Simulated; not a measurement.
## Run times of several calculations on ZrO2

Cell: 12 atoms, space group P2_1/c, a = 5.169 Å, b = 5.232 Å, c = 5.341 Å, α = 90.00°, β = 99.25°, γ = 90.00°.

All runs are DFT with the program on 1 thread of Intel Xeon 6975P-C (Granite Rapids) (x86_64; 16 cores open to the job, memory cap 3.0 GiB, no GPU), a shared host.

**Question.** Rank the runs by wall time, shortest first.
A. relaxation of the ions, PBE, gradients read without the response of the cores, 420 eV, 5×5×5 k-points, smearing 0.02 eV
B. single point at relaxed positions, r2SCAN, gradients read without the response of the cores, 500 eV, 5×5×5 k-points, smearing 0.02 eV
C. single point, PBE, gradients read without the response of the cores, 420 eV, 5×5×5 k-points, smearing 0.02 eV

**Answer.** C (12 s, 0.55 GiB), B (25 s, 0.84 GiB), A (40 s, 0.6 GiB).
